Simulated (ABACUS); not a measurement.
ZrO2:

```
CELL_PARAMETERS angstrom
0.00000 2.54507 2.54507
2.54507 0.00000 2.54507
2.54507 2.54507 0.00000
ATOMIC_POSITIONS crystal
Zr 0.00000 0.00000 0.00000
O 0.75000 0.75000 0.75000
O 0.25000 0.25000 0.25000
```

Measurements of this composition are mostly on another form, of space group No. 14.

| Item | Value |
| --- | --- |
| Program | ABACUS 3.10.1 |
| Task | relaxation of cell and atoms |
| Functional | SOGGA |
| Potentials or basis | SG15 ONCV 1.2 PBE |
| Cutoff | 1143 eV |
| Density cutoff | 4572 eV |
| Basis | plane waves |
| k mesh | 7 × 7 × 7 |
| Occupations | fermi-dirac, width 0.05 eV |
| Spin | no spin polarisation |

At the start: pressure -4.4 GPa; volume 10.99 Å³/atom.

How do energy, volume and symmetry change on relaxing?

Over 3 steps the energy falls by 2.7 meV/atom and the volume is 10.80 Å³/atom (-1.7 %); space group Fm-3m (No. 225, to 0.05 Å).

The path:
```
step  energy change (eV)  largest force (eV/Å)  pressure (GPa)  volume (Å³)
   1              0.0000                0.0000           -4.39        32.97
   2              0.0127                0.0000            7.63        31.50
   3             -0.0080                0.0000           -0.04        32.40
```

Final structure:
```
Zr O
1.0
     0.00000    2.53027    2.53027
     2.53027    0.00000    2.53027
     2.53027    2.53027    0.00000
Zr O
1 2
Direct
  0.00000 0.00000 0.00000
  0.75000 0.75000 0.75000
  0.25000 0.25000 0.25000
```

Caveat: the potentials were made for another functional, which shifts forces and pressure.

Time and hardware: the SOGGA cell relaxation behind this (3 atoms in its input) took 9.6 s of wall time on 4 MPI ranks of Intel Xeon 6975P-C (Granite Rapids). Command: `OMP_NUM_THREADS=1 mpirun -np 4 abacus > log`. The host was shared with other jobs.
